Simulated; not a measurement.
# Energy ranking of ZnNi structures

The calculation used DFT r2SCAN, scalar-relativistic, plane waves, PAW. All cells share a 500 eV cutoff and Γ-centred k meshes spaced at most 0.3 Å⁻¹ (0.19 for metals, 2π included).

Temperature and zero-point effects are left out. Larger cells and other orderings weren't all tried, so the list isn't exhaustive. The k mesh leaves about 4 meV/atom of noise in metals. The magnetic state reached may not be the lowest. Magnetic atoms first started from parallel or listed moments, and other orders weren't tried. A dash marks a run without spin. The functional can misorder magnetic and non-magnetic phases.

```json
{"#": "1", "started from": "database cell", "space group": "P4/mmm (No. 123)", "atoms": "2", "V (Å³/atom)": "11.6", "ΔE (meV/atom)": "0", "gap on mesh (eV)": "0.00", "net m per atom / largest site m (μB)": "-"}
{"#": "2", "started from": "database cell", "space group": "Pm-3m (No. 221)", "atoms": "2", "V (Å³/atom)": "11.6", "ΔE (meV/atom)": "11", "gap on mesh (eV)": "0.00", "net m per atom / largest site m (μB)": "0.09 / 0.21"}
{"#": "3", "started from": "NaTl (B32) type", "space group": "Fd-3m (No. 227)", "atoms": "4", "V (Å³/atom)": "11.7", "ΔE (meV/atom)": "129", "gap on mesh (eV)": "0.00", "net m per atom / largest site m (μB)": "-"}
```

The lowest structure: Space group P4/mmm (No. 123), tetragonal, a = 2.693 Å, c = 3.189 Å. Zn is coordinated by 8 Ni at 2.48 Å, 4 Zn at 2.69 Å and 2 Zn at 3.19 Å; Ni is coordinated by 8 Zn at 2.48 Å, 4 Ni at 2.69 Å and 2 Ni at 3.19 Å. Its energy against the elements is -0.25 eV/atom. Formation energies are uncorrected and refer to the lowest elemental structures computed at the same level.

```cif
data_structure
_symmetry_space_group_name_H-M 'P4/mmm'
_symmetry_Int_Tables_number 123
_cell_length_a 2.6927
_cell_length_b 2.6927
_cell_length_c 3.1888
_cell_angle_alpha 90.000
_cell_angle_beta 90.000
_cell_angle_gamma 90.000
_cell_volume 23.12
loop_
_atom_site_label
_atom_site_type_symbol
_atom_site_symmetry_multiplicity
_atom_site_Wyckoff_symbol
_atom_site_fract_x
_atom_site_fract_y
_atom_site_fract_z
_atom_site_occupancy
Zn1 Zn 1 d 0.50000 0.50000 0.50000 1
Ni1 Ni 1 a 0.00000 0.00000 0.00000 1
```

The second: Space group Pm-3m (No. 221), cubic, a = 2.850 Å. Zn has 8 Ni at 2.47 Å and 6 Zn at 2.85 Å; around Ni lie 8 Zn at 2.47 Å and 6 Ni at 2.85 Å.

Timing: 8 of the runs behind this needed 21 s to 3.5 min of wall time each (median 1.7 min), on 1 to 4 threads of Arm Neoverse V1 or Arm Neoverse V2 (where recorded). Launch command of the longest: `dft run input.yaml --threads 1 --pin off --max-ram 2560MiB --backend cpu --events-out ev --progress --plain --runs-dir out`. Some hosts were shared with other jobs. The program was a development build.
